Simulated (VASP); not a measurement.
# Born charge from the Berry-phase polarisation: does this mistake matter? (k-point parallelism with Berry phases)

Each of these inputs has this fault, where another one for the same material works. The last column compares the two results.

| Material | Functional | What happens |
|---|---|---|
| ZnS, P6_3mc (no. 186) | PBE | little changes: Born charge by displacement within 0.02 e |
| CdTe, F-43m (no. 216) | PBE | little changes: Born charge by displacement within 0.02 e |
| GaP, F-43m (no. 216) | r2SCAN | little changes: Born charge by displacement within 0.02 e |
| GaN, F-43m (no. 216) | PBE | little changes: Born charge by displacement within 0.02 e |
| PbTe, Fm-3m (no. 225) | PBEsol | little changes: Born charge by displacement within 0.02 e |
| AlN, P6_3mc (no. 186) | PBE | little changes: Born charge by displacement within 0.02 e |
| MgS, Fm-3m (no. 225) | PBEsol | little changes: Born charge by displacement within 0.02 e |
| BN, F-43m (no. 216) | PBE | little changes: Born charge by displacement within 0.02 e |

In all the cases run it changes little. For ZnS: the run ends normally, and stays near the working input's results: Born charge by displacement within 0.02 e.

The input for ZnS that works:

INCAR.step1:
```
SYSTEM = ZnS
ALGO = Normal
EDIFF = 1E-8
ENCUT = 360
GGA = PE
ISMEAR = 0
KPAR = 4
LASPH = .TRUE.
LCHARG = .FALSE.
LEPSILON = .TRUE.
LREAL = .FALSE.
LWAVE = .FALSE.
NELM = 120
PREC = Accurate
SIGMA = 0.02
```

INCAR.step2, as INCAR.step1 but for:
```
- EDIFF = 1E-8
- KPAR = 4
- LEPSILON = .TRUE.
+ DIPOL = 0.127 0.213 0.319
+ EDIFF = 1E-7
+ KPAR = 1
+ LCALCPOL = .TRUE.
```

KPOINTS.step1:
```
k-points
0
Gamma
  10 10 6
```

KPOINTS.step2:
```
Automatic mesh
0
Gamma
  6 6 4
  0 0 0
```

POSCAR.step1:
```
ZnS
1.0
    3.8478660399      0.0000000000      0.0000000000
   -1.9239330200      3.3323497409      0.0000000000
    0.0000000000      0.0000000000      6.3093853237
Zn S
2 2
Direct
    0.6666666667      0.3333333333      0.5052305389
    0.3333333333      0.6666666667      0.0052305389
    0.6666666667      0.3333333333      0.8797694611
    0.3333333333      0.6666666667      0.3797694611
```

POSCAR.step2:
```
SZn
 1.0000000000000000
     3.8478660399310525   -0.0000000000000000   -0.0000000000000000
    -1.9239330199655262    3.3323497409165865    0.0000000000000000
     0.0000000000000000    0.0000000000000000    6.3093853237061932
 Zn  S
   2   2
Direct
  0.6666666667000030  0.3333333332999970  0.5052305388707604
  0.3333333332999970  0.6666666667000031  0.0052305388707605
  0.6666666667000030  0.3333333332999970  0.8797694611292377
  0.3281356471559236  0.6666666667000031  0.3797694611292376
```

POSCAR.step3:
```
SZn
 1.0000000000000000
     3.8478660399310525   -0.0000000000000000   -0.0000000000000000
    -1.9239330199655262    3.3323497409165865    0.0000000000000000
     0.0000000000000000    0.0000000000000000    6.3093853237061932
 Zn  S
   2   2
Direct
  0.6666666667000030  0.3333333332999970  0.5052305388707604
  0.3333333332999970  0.6666666667000031  0.0052305388707605
  0.6666666667000030  0.3333333332999970  0.8797694611292377
  0.3385310194440703  0.6666666667000031  0.3797694611292376
```

Commands (each step's output is kept before the next begins):
```
cat potpaw_PBE.64/Zn/POTCAR potpaw_PBE.64/S/POTCAR > POTCAR
cp INCAR.step1 INCAR
cp KPOINTS.step1 KPOINTS
cp POSCAR.step1 POSCAR
mpirun -np 4 vasp_std > vasp.out
rm WAVECAR CHG
cp INCAR.step2 INCAR
cp KPOINTS.step2 KPOINTS
cp POSCAR.step2 POSCAR
mpirun -np 4 vasp_std > vasp.out
rm WAVECAR CHG
cp POSCAR.step3 POSCAR
mpirun -np 4 vasp_std > vasp.out
```

Changes against the working input:
```
(steps 2 and 3)
- KPAR = 1
+ KPAR = 2
```

Time and hardware: 24 timed runs behind this (inputs of 2 to 4 atoms) took 28 s to 74 min of wall time each (median 2.4 min), on 2 to 4 MPI ranks of various AMD EPYC and Intel Xeon processors. For example: r2SCAN relaxation (2 atoms), 28 min on 2 MPI ranks; PBE relaxation (5 runs, 2 to 4 atoms), 8.8 to 74 min each on 2 to 4 MPI ranks; PBEsol relaxation (2 runs, 2 atoms), 35 min each on 2 MPI ranks. This isn't a like-for-like benchmark. The hosts were shared with other jobs, which can slow a run.
